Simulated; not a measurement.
**CoS: do energies and stresses tell the same story?**

Theory: DFT PBE, scalar-relativistic, plane waves, PAW.

Settings: cutoff 420 eV, Γ-centred mesh 15×15×8 on the computed 4-atom cell, Gaussian smearing of 0.10 eV; no spin polarisation.

Relaxed cell: P6_3/mmc, a = 3.347 Å, b = 3.347 Å, c = 5.134 Å, α = 90.00°, β = 90.00°, γ = 120.00°, 4 atoms in the primitive cell. Whether it is the stable form of this composition wasn't checked.

Energies at zero smearing and pressures from the stress tensor, at volumes with shape and atoms relaxed:
```csv
V (Å³/atom),E − E(first) (meV/atom),P (GPa)
10.958,0.00,28.12
11.332,-54.74,19.13
11.705,-90.26,11.60
12.079,-109.63,5.29
12.453,-115.46,-0.01
12.826,-109.94,-4.45
13.200,-94.91,-8.17
13.698,-62.75,-12.20
```

Task: Check P = −dE/dV between neighbouring volumes, and get the bulk modulus from the pressures alone.

Result: With 1 eV/Å³ = 160.2 GPa:
```
middle V (Å³/atom)  −ΔE/ΔV (GPa) mean P (GPa)
            11.145        23.477        23.627
            11.519        15.232        15.368
            11.892         8.309         8.444
            12.266         2.500         2.636
            12.639        -2.369        -2.232
            13.013        -6.444        -6.310
            13.449       -10.346       -10.185
```

The two differ by 0.16 GPa at most. The mean of two end pressures misses the average over a step by about ΔV² P″/12, up to 0.13 GPa here; with that taken off 0.08 GPa remains. The stress is the derivative of the free energy, not of the energy at zero smearing, and with free energies 0.01 GPa remains. Around V = 12.453 Å³/atom, the two neighbours give B = −V ΔP/ΔV = 12.453 × 9.74 / 0.747 = 162.3 GPa, against B0 = 162.0 GPa from the Birch–Murnaghan fit of the energies.

Spin polarisation was left out, and a magnetic state may lie lower.

A ferromagnetic start lost its moments in a first run, so spin was left out; other magnetic orders weren't tried.

Wall-clock times with 4 atoms in the input, where recorded: PBE fixed-volume relaxation (7 runs), 25 to 34 s each; PBE cell relaxation, 41 s; PBE single point, 50 s. They ran on one thread (processor not recorded). Each time covers all that its run computed. The program was a development build.
